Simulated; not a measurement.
# NaFeO2: phonons with LDA

NaFeO2:

```
Fe Na O
1.0
     1.50900    0.87122    5.33705
    -1.50900    0.87122    5.33705
     0.00000   -1.74245    5.33705
Fe Na O
1 1 2
Direct
  0.50000 0.50000 0.50000
  0.00000 0.00000 0.00000
  0.23486 0.23486 0.23486
  0.76514 0.76514 0.76514
```

The cell is a database's computed one.

```yaml
Program: an electronic-structure code
Task: phonons
Functional: LDA
Potentials_or_basis: built-in PAW
Cutoff: "420 eV (not typed: the program's choice for these potentials)"
k_mesh: 7 × 7 × 7
Occupations: fermi-dirac, width 0.05 eV
Spin: collinear spin, ferromagnetic start
Starting_moments: "[3.0, 0.0, 0.0, 0.0] μB"
```

```json
{
 "Band gap on the k mesh": "none (metal or under the smearing width)",
 "Net moment": "4.29 μB per cell",
 "Absolute moment": "4.29 μB per cell",
 "Site moments": "Fe +3.42; Na +0.01; O +0.26 μB",
 "Highest phonon frequency at Γ": "449 cm⁻¹"
}
```

Levels at points of the mesh, in eV from the Fermi level:
Spin up:
```csv
k point,band 19,band 20,band 21,band 22,band 23,band 24
"(0.00, 0.00, 0.00)",-2.18,0.18,0.18,2.88,6.67,8.80
```
Spin down:
| k point | band 14 | band 15 | band 16 | band 17 | band 18 | band 19 |
| --- | --- | --- | --- | --- | --- | --- |
| (0.00, 0.00, 0.00) | -1.87 | -1.72 | -1.72 | -0.07 | -0.07 | 0.61 |

Phonon frequencies in cm⁻¹ (negative: imaginary):
| q point | frequencies |
| --- | --- |
| (0.000, 0.000, 0.000) | 0 0 0 130 130 156 156 257 257 278 428 449 |

It took 74 s on 2 threads of Intel(R) Xeon(R) 6975P-C (Granite Rapids), with other jobs on the host, peak memory 0.85 GiB.

Caveat: a cell with one magnetic atom can't hold antiferromagnetic order, which such compounds often take; semilocal functionals often make such compounds metallic where correlation or magnetic order opens a gap, which also shifts bond lengths. With open d or f shells a metallic result of LDA can be an artefact of self-interaction; +U or a hybrid may open a gap.
